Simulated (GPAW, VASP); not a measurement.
This is a calculation of PbO (Litharge) for VASP 6.6.1. 

INCAR

```
SYSTEM = PbO
ALGO     = Normal         ! electronic algorithm
EDIFF    = 1E-7           ! SCF threshold, eV
ENCUT    = 500            ! plane-wave cutoff, eV
GGA      = PE             ! functional
ISIF     = 2              ! what is computed and relaxed
ISMEAR   = 0              ! smearing method
LASPH    = .True.         ! aspherical terms in the spheres
LCHARG   = .False.        ! write CHGCAR
LREAL    = .False.        ! projectors in reciprocal space
LWAVE    = .False.        ! write WAVECAR
NBANDS   = 18             ! bands
NELM     = 100            ! most SCF steps
PREC     = Accurate       ! precision mode
SIGMA    = 0.05           ! smearing width, eV
```

KPOINTS

```
k-points
0
Gamma
  7 7 6
  0 0 0
```

POSCAR

```
PbO
1.0
    3.9900000000      0.0000000000      0.0000000000
    0.0000000000      3.9900000000      0.0000000000
    0.0000000000      0.0000000000      5.0100000000
Pb O
2 2
Cartesian
    1.9950000000      0.0000000000      3.8076000000
    0.0000000000      1.9950000000      1.2024000000
    1.9950000000      1.9950000000      0.0000000000
    0.0000000000      0.0000000000      0.0000000000
```

Potentials or basis: VASP PAW PBE potentials, release 64 (Pb, O).

Launch:

```console
$ cat potpaw_PBE.64/Pb/POTCAR potpaw_PBE.64/O/POTCAR > POTCAR
$ mpirun -np 1 vasp_std > vasp.out
```

Task: What does the same run look like in GPAW 26.7.0 (ASE script)? Potentials or basis there: GPAW PAW data sets (gpaw-data 1.2.1), cutoff 800 eV.

Result: As run (cutoffs and basis follow the program's own potentials, and thresholds, step limits or extra output files can differ):

Contents of run.py:

```python
from ase import Atoms
from ase.dft.bandgap import bandgap
from ase.io import write
from ase.units import GPa
from gpaw import GPAW, PW

atoms = Atoms(['Pb', 'Pb', 'O', 'O'],
              cell=[[3.99, 0.0, 0.0],
                    [0.0, 3.99, 0.0],
                    [0.0, 0.0, 5.01]],
              scaled_positions=[[0.5, 0.0, 0.76],
                                [0.0, 0.5, 0.24],
                                [0.5, 0.5, 0.0],
                                [0.0, 0.0, 0.0]],
              pbc=True)

calc = GPAW(mode=PW(800),
            xc='PBE',
            kpts={'size': (7, 7, 6), 'gamma': True},
            occupations={'name': 'methfessel-paxton', 'order': 0, 'width': 0.05},
            nbands=33,
            convergence={'density': 1e-05, 'energy': 1e-05},
            maxiter=150,
            txt='gpaw.txt')
atoms.calc = calc
energy = atoms.get_potential_energy()
forces = atoms.get_forces()
stress = atoms.get_stress()
calc.write('gs.gpw')
write('result.traj', atoms)
print(f'Energy: {energy:.6f} eV')
print('Forces (eV/A):')
print(forces.round(4))
print('Stress (GPa):', (stress / GPa).round(3))
print('Fermi level:', round(calc.get_fermi_level(), 4), 'eV')
print(f'Gap: {bandgap(calc)[0]:.4f} eV, direct: {bandgap(calc, direct=True)[0]:.4f} eV')
```

Potentials or basis: GPAW PAW data sets (gpaw-data 1.2.1), pw.

Command:

```bash
$ OMP_NUM_THREADS=1 python run.py
```

Both were run:

|  | VASP | GPAW |
| --- | --- | --- |
| Pressure | 2.5 GPa | 2.3 GPa |
| Largest force | 0.082 eV/Å | 0.081 eV/Å |

The potentials hold 20 and 40 valence electrons a cell.

Pressure is positive in compression.

Wall times: PBE single point in GPAW, 57 s on one thread of Intel Xeon 6975P-C (Granite Rapids). The hosts were shared with other jobs.
